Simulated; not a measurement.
# BeCo (Pm-3m): a series of runs

The runs below take BeCo through single point, with PBEsol.

All numbers are computed with an electronic-structure code; they aren't measurements. Logs are shortened: lines on timing, memory, paths and dates and some standing lists are left out, and cuts for length are marked.

## (1) Starting point

Symmetry: Pm-3m, No. 221, cubic system. Conventional cell: a = 2.606 Å, b = 2.606 Å, c = 2.606 Å, α = 90.00°, β = 90.00°, γ = 90.00°. Around Co (site symmetry m-3m) lie 8 Be at 2.26 Å. Around Be (site symmetry m-3m) lie 8 Co at 2.26 Å.

## (2) Single point, PBEsol

input.yaml reads:

```yaml
crystal:
  lattice:
    - [2.606, 0.0, 0.0]
    - [0.0, 2.606, 0.0]
    - [0.0, 0.0, 2.606]
  atoms:
    - { symbol: Co, position: [0.5, 0.5, 0.5] }
    - { symbol: Be, position: [0.0, 0.0, 0.0] }
hamiltonian:
  xc: pbesol
  pseudopotentials: { kind: paw }
kpoints:
  mp_grid: { grid: [10, 10, 10] }
scf:
  occupations: { method: fermi_dirac, width: 0.05 }
output:
  forces: true
  stress: true
  eigenvalues: true
  write_density: true
  write_potential: true
  elf: true
  volumetric_format: npy
```

Potentials or basis: built-in PAW.

The run is started by

```console
$ dft run input.yaml --threads 2 --pin off --max-ram 5632MiB --backend cpu --events-out ev --progress --plain --runs-dir out
```

What it wrote:

```text
Warning: RAYON_NUM_THREADS=2 ignored (pool sized by the plan → 2); use --threads N
Engine: dft, aarch64-unknown-linux-gnu
Pseudopotentials: kind: paw
Pseudopotential: Co, paw, valence charge 17, recommended cutoff 420 eV (normal), Co.paw
Pseudopotential: Be, paw, valence charge 2, recommended cutoff 420 eV (normal), Be.paw
Functional definition: PBEsol
  exchange = pbesol_x
  correlation = pbesol_c
Crystal: 2 atoms, lattice volume = 17.698 Å³
Basis set: ecut = 420 eV, 341 PW (Γ), exchange–correlation on 36×36×36 points (8 copies of the dense FFT grid, shifted against one another)
Bands: 14, of which v1, the nominal top of the filled ones, is band 10 counted from 1 (9 counted from 0)
Symmetry: 48 space group operations
Space group: Pm-3m (ITA 221), of the structure as read, at distance tolerance 2.6e-5 Å
k-points: 56 of 1000
Non-local potential: Co, projectors of the file, l = 0: 3, l = 1: 2, l = 2: 3, l = 3: 1
Non-local potential: Be, projectors of the file, l = 0: 2, l = 1: 2, l = 2: 1
PAW form: soft (Blöchl's): semilocal exchange-correlation on the pseudo side does not see the compensation charge
PAW frozen core: Co, regenerated for the run's functional, and the local potential with it (the file was generated under x = pbe(κ = 0.804, μ = 0.2195149727645171), c = pbe(β = 0.06672455060314922))
PAW frozen core: Be, regenerated for the run's functional, and the local potential with it (the file was generated under x = pbe(κ = 0.804, μ = 0.2195149727645171), c = pbe(β = 0.06672455060314922))
PAW one-centre angular grid: Co, 590 points (default); XC on 64 Gauss nodes
PAW one-centre angular grid: Be, 110 points (default); XC on 64 Gauss nodes
Initial density: superposition of atomic densities (neutral atoms: chi_scale 0, normalization atom), corrected by the library's trained network
Initial wavefunctions: pseudopotential atomic-orbital guess
Functional: x = pbesol(κ = 0.804, μ = 0.12345679012345678), c = pbesol(β = 0.046)
SCF iter   1: F=—  HF=-5183.967507 eV  |F-HF|=—  |Δ(HF+E_count)|=         —  Δρ=1.82e-2  dr2=3.12e-2  ethr=1.77e-3  ⟨swp⟩=5.4  Hψ=4032  notcnv=0
preconditioner: auto → none  [metal: Δε(μ)=0.028 eV  Ē_g=9.824 eV  σ=0.050 eV  W_gap=0.14  n_scr=6 (ndim 8)  ℏωp=29.3 eV  f_vac=0.000  D(μ)=2.59/eV (n_scr^D=32)  sad-step TF]
SCF iter   2: F=—  HF=-5183.963719 eV  |F-HF|=—  |Δ(HF+E_count)|=   3.79e-3  Δρ=7.88e-3  dr2=5.95e-3  ethr=1.64e-4  ⟨swp⟩=2.0  Hψ=1437  notcnv=0  defer=2
SCF iter   3: F=—  HF=-5183.962940 eV  |F-HF|=—  |Δ(HF+E_count)|=   7.78e-4  Δρ=4.35e-4  dr2=1.15e-5  ethr=3.13e-5  ⟨swp⟩=2.7  Hψ=1136  notcnv=0  defer=2
SCF iter   4: F=—  HF=-5183.962913 eV  |F-HF|=—  |Δ(HF+E_count)|=   2.72e-5  Δρ=5.57e-5  dr2=2.06e-7  ethr=6.06e-8  ⟨swp⟩=2.4  Hψ=1299  notcnv=0  defer=2
iter 5 did not close the SCF: its close was put off for the readings that it lacked (scf_convergence_deferred on its scf_iter line)
SCF iter   5: F=-5183.962913 eV  HF=-5183.962913 eV  |F-HF|=1.21e-9  |Δ(HF+E_count)|=   2.62e-8  Δρ=6.76e-6  dr2=1.41e-9  ethr=1.08e-9  ⟨swp⟩=2.2  Hψ=1010  notcnv=0  defer=2
SCF iter   6: F=-5183.962913 eV  HF=-5183.962913 eV  |F-HF|=2.73e-12  |Δ(HF+E_count)|=  7.19e-11  Δρ=2.35e-7  dr2=1.76e-12  ethr=7.42e-12  ⟨swp⟩=4.6  Hψ=3884  notcnv=0
SCF 1 converged in 6 iterations: F = -5183.962913 eV  dr2 = 1.76e-12
SCF converged after 6 iterations
Free energy (F): -5183.962913 eV
Harris-Foulkes:  -5183.962913 eV  (|F-HF|=2.73e-12)
Internal energy: -5183.943092 eV  (E = F + TS)
E sigma→0 (E₀):  -5183.953003 eV
Entropy (-TS):   -0.019821 eV (-9.911 meV/atom)
Fermi energy:    14.280787 eV
--- Per-component energies (eV) ---
  E_band       = -287.867972
  E_kinetic    = 477.745490
  E_local      = -3402.681062  (includes V_loc(G=0)·N_el)
  E_nonlocal   = 460.421274
  E_hartree    = 1446.646756
  E_xc         = -178.312703
  E_vxc        = -226.569072  (∫ρ·V_xc dr)
  E_paw        = -1540.519000  (= ΣΔE_a)
  E_vpaw       = -490.078279  (= ΣTr[D̂ρ^β])
  E_aug_tail   = 0.000099  (compensation charges beyond the density's cutoff)
  E_ewald      = -2447.441898
  E_core_change = 0.197951  (= ΣΔE_core)
  E_smearing   = -0.019821  (= −TS)
  E_closure    = 0.000000  (closes the sum)
  Σ components = -5183.962913   (vs F -5183.962913, Δ=0.00e0)
--- Forces (eV/Å), atoms counted from 1 ---
  atom   1  Co     0.00000000    -0.00000000     0.00000000
  atom   2  Be    -0.00000000     0.00000000    -0.00000000
  max |Σ_I F_I| component: 1.01e-28 eV/Å
--- Stress (GPa, compression-positive) ---
       -9.421646      -0.000000       0.000000
       -0.000000      -9.421646      -0.000000
        0.000000       0.000000      -9.421646
  P = ⅓ Tr σ = -9.4216 GPa (-94.216 kbar)
--- Band table (eV; the first three rows and the last of 56) ---
  k-point 0: bands = ["-79.8364", "-43.2104", "-43.2104", "-43.2104", "4.7494", "11.6452", "11.6452", "14.3079", "14.3079", "14.3079", "21.9168", "21.9168", "21.9168", "29.4266"]
  k-point 1: bands = ["-79.8354", "-43.2214", "-43.2095", "-43.2095", "4.9520", "11.6633", "11.6898", "14.1658", "14.1658", "14.3173", "20.8646", "22.2532", "22.2532", "29.4394"]
  k-point 2: bands = ["-79.8327", "-43.2500", "-43.2070", "-43.2070", "5.5426", "11.6566", "11.8089", "13.8271", "13.8271", "14.3421", "18.8781", "23.1731", "23.1731", "29.4768"]
  k-point 55: bands = ["-79.8052", "-43.2999", "-43.2999", "-43.2999", "10.4803", "10.4803", "10.4803", "14.9877", "14.9877", "20.8829", "20.8829", "20.8829", "21.5878", "21.5878"]
```

It took 0.91 s on 2 threads of Arm Neoverse V2, shared host; peak memory 0.27 GiB.

Results:

```
Free energy            : -5183.9629 eV
Pressure               : -9.4 GPa
Band gap on the k mesh : none (metal or under the smearing width)
```

Caveat: the PAW data sets come from PBE, with cores solved anew for the run's functional, which leaves a small shift of forces and pressure. Spin polarisation is off, so any magnetic state and its effect on volume and gap are missing.

## (3) Single point, PBEsol, collinear spin, ferromagnetic start

input.yaml reads:

```yaml
crystal:
  lattice:
    - [2.606, 0.0, 0.0]
    - [0.0, 2.606, 0.0]
    - [0.0, 0.0, 2.606]
  atoms:
    - { symbol: Co, position: [0.5, 0.5, 0.5], spin: 2.0 }
    - { symbol: Be, position: [0.0, 0.0, 0.0] }
hamiltonian:
  xc: pbesol
  pseudopotentials: { kind: paw }
magnetization:
  spin_polarized: true
kpoints:
  mp_grid: { grid: [10, 10, 10] }
scf:
  occupations: { method: fermi_dirac, width: 0.05 }
output:
  forces: true
  stress: true
  eigenvalues: true
```

Potentials or basis: built-in PAW.

The run is started by

```console
$ dft run input.yaml --threads 2 --pin off --max-ram 5632MiB --backend cpu --events-out ev --progress --plain --runs-dir out
```

What it wrote:

```text
Warning: RAYON_NUM_THREADS=2 ignored (pool sized by the plan → 2); use --threads N
Engine: dft, aarch64-unknown-linux-gnu
Pseudopotentials: kind: paw
Pseudopotential: Co, paw, valence charge 17, recommended cutoff 420 eV (normal), Co.paw
Pseudopotential: Be, paw, valence charge 2, recommended cutoff 420 eV (normal), Be.paw
Functional definition: PBEsol
  exchange = pbesol_x
  correlation = pbesol_c
Crystal: 2 atoms, lattice volume = 17.698 Å³
Basis set: ecut = 420 eV, 341 PW (Γ), exchange–correlation on 36×36×36 points (8 copies of the dense FFT grid, shifted against one another)
Bands: 15, of which v1, the nominal top of the filled ones, is band 10 counted from 1 (9 counted from 0)
Symmetry: 48 space group operations
Space group: Pm-3m (ITA 221), of the structure as read, at distance tolerance 2.6e-5 Å
Magnetic group: BNS 221.92 (UNI 1594), of the structure as read, at distance tolerance 2.6e-5 Å
k-points: 56 of 1000
Non-local potential: Co, projectors of the file, l = 0: 3, l = 1: 2, l = 2: 3, l = 3: 1
Non-local potential: Be, projectors of the file, l = 0: 2, l = 1: 2, l = 2: 1
PAW form: soft (Blöchl's): semilocal exchange-correlation on the pseudo side does not see the compensation charge
PAW frozen core: Co, regenerated for the run's functional, and the local potential with it (the file was generated under x = pbe(κ = 0.804, μ = 0.2195149727645171), c = pbe(β = 0.06672455060314922))
PAW frozen core: Be, regenerated for the run's functional, and the local potential with it (the file was generated under x = pbe(κ = 0.804, μ = 0.2195149727645171), c = pbe(β = 0.06672455060314922))
PAW one-centre angular grid: Co, 590 points (default); XC on 64 Gauss nodes
PAW one-centre angular grid: Be, 110 points (default); XC on 64 Gauss nodes
Initial density: superposition of atomic densities (chi_scale 0.1, normalization cell)
Starting moments: Σ|m| = 2 μB on 1 of 2 sites
Initial wavefunctions: pseudopotential atomic-orbital guess
Functional: x = pbesol(κ = 0.804, μ = 0.12345679012345678), c = pbesol(β = 0.046)
SCF iter   1: F=—  HF=-5184.507580 eV  |F-HF|=—  |Δ(HF+E_count)|=         —  Δρ=2.19e-1 (↑2.19e-1 ↓4.39e-2)  dr2=4.31e0  dr2_m=2.54e0  M=0.719 μB ∫|m|=0.828 μB  β_m=0.30  ethr=3.10e-3  ⟨swp⟩=5.1  Hψ=8123  notcnv=0
Mixer restart at iter 1: flushing history
preconditioner: auto → none  [metal: Δε(μ)=0.006 eV  Ē_g=11.006 eV  σ=0.050 eV  W_gap=0.03  n_scr=6 (ndim 8)  ℏωp=29.3 eV  f_vac=0.000  D(μ)=1.69/eV (n_scr^D=18)  sad-step TF]
SCF iter   2: F=—  HF=-5182.899994 eV  |F-HF|=—  |Δ(HF+E_count)|=    1.61e0  Δρ=9.26e-2 (↑9.26e-2 ↓8.32e-2)  dr2=7.86e-2  dr2_m=1.23e0  M=0.706 μB ∫|m|=0.820 μB  β_m=0.41  ethr=3.10e-3  ⟨swp⟩=2.8  Hψ=4020  notcnv=0  defer=89
[... 8 lines left out ...]
SCF iter  11: F=—  HF=-5183.969894 eV  |F-HF|=—  |Δ(HF+E_count)|=   1.67e-7  Δρ=1.51e-5 (↑1.51e-5 ↓3.62e-6)  dr2=4.28e-8  dr2_m=5.97e-9  M=0.446 μB ∫|m|=0.510 μB  β_m=0.99  ethr=1.03e-8  ⟨swp⟩=1.5  Hψ=1804  notcnv=0  defer=100
SCF iter  12: F=-5183.969894 eV  HF=-5183.969894 eV  |F-HF|=1.90e-10  |Δ(HF+E_count)|=   2.79e-9  Δρ=9.36e-7 (↑5.50e-7 ↓9.36e-7)  dr2=3.32e-10  dr2_m=7.88e-12  M=0.446 μB ∫|m|=0.510 μB  ethr=2.25e-10  ⟨swp⟩=4.9  Hψ=6225  notcnv=0
SCF 1 converged in 12 iterations: F = -5183.969894 eV  dr2 = 3.32e-10
SCF converged after 12 iterations
Magnetization: 0.4460 μB (9.7230 up, 9.2770 down)
Absolute magnetization: 0.5104 μB (∫|ρ↑−ρ↓|, with the PAW one-centre terms)
Spin contamination: 0.0033 ħ² per cell (⟨S²⟩ above its minimum at these occupations)
Per-site moments (μB) at R_I (Å): [(0.467997098214735, 0.9309556584331771), (-0.019615261414664485, 0.9309556584331771)]
Free energy (F): -5183.969894 eV
Harris-Foulkes:  -5183.969894 eV  (|F-HF|=1.90e-10)
Internal energy: -5183.955097 eV  (E = F + TS)
E sigma→0 (E₀):  -5183.962496 eV
Entropy (-TS):   -0.014797 eV (-7.399 meV/atom)
Fermi energy:    14.316473 eV
--- Per-component energies (eV) ---
  E_band       = -288.305742
  E_kinetic    = 477.598909
  E_local      = -3402.001358  (includes V_loc(G=0)·N_el)
  E_nonlocal   = 460.315487
  E_hartree    = 1446.102278
  E_xc         = -178.316257
  E_vxc        = -226.572927  (∫ρ·V_xc dr)
  E_paw        = -1540.410305  (= ΣΔE_a)
  E_vpaw       = -489.849121  (= ΣTr[D̂ρ^β])
  E_aug_tail   = 0.000098  (compensation charges beyond the density's cutoff)
  E_ewald      = -2447.441898
  E_core_change = 0.197951  (= ΣΔE_core)
  E_smearing   = -0.014797  (= −TS)
  E_closure    = 0.000000  (closes the sum)
  Σ components = -5183.969894   (vs F -5183.969894, Δ=0.00e0)
--- Forces (eV/Å), atoms counted from 1 ---
  atom   1  Co     0.00000000    -0.00000000    -0.00000000
  atom   2  Be    -0.00000000    -0.00000000    -0.00000000
  max |Σ_I F_I| component: 1.38e-28 eV/Å
--- Stress (GPa, compression-positive) ---
       -8.874212       0.000000       0.000000
       -0.000000      -8.874212      -0.000000
        0.000000       0.000000      -8.874212
  P = ⅓ Tr σ = -8.8742 GPa (-88.742 kbar)
--- Band table (eV; the first three rows and the last of 112) ---
  k-point 0 ↑: bands = ["-80.1373", "-43.5047", "-43.5047", "-43.5047", "4.7443", "11.4652", "11.4652", "14.0156", "14.0156", "14.0156", "21.9249", "21.9249", "21.9249", "29.3837", "29.3837"]
  k-point 1 ↑: bands = ["-80.1364", "-43.5155", "-43.5038", "-43.5038", "4.9469", "11.4882", "11.5086", "13.8797", "13.8797", "14.0247", "20.8539", "22.2559", "22.2559", "29.4011", "30.5608"]
  k-point 2 ↑: bands = ["-80.1338", "-43.5437", "-43.5013", "-43.5013", "5.5371", "11.5008", "11.6241", "13.5539", "13.5539", "14.0487", "18.8293", "23.1654", "23.1654", "29.4520", "32.5667"]
  k-point 55 ↓: bands = ["-79.5579", "-43.0583", "-43.0583", "-43.0583", "10.6031", "10.6031", "10.6031", "15.1972", "15.1972", "20.9116", "20.9116", "20.9116", "21.6904", "21.6904", "21.6904"]
```

Wall time 1.9 s (2 threads of Arm Neoverse V2, shared host); peak memory 0.29 GiB.

What came out:

```
Free energy            : -5183.9699 eV
Pressure               : -8.9 GPa
Band gap on the k mesh : none (metal or under the smearing width)
Net moment             : 0.45 μB per cell
Absolute moment        : 0.51 μB per cell
Site moments           : Co +0.47; Be -0.02 μB
```

Caveat: the PAW data sets come from PBE, with cores solved anew for the run's functional, which leaves a small shift of forces and pressure.

[end of part 1 of 2]
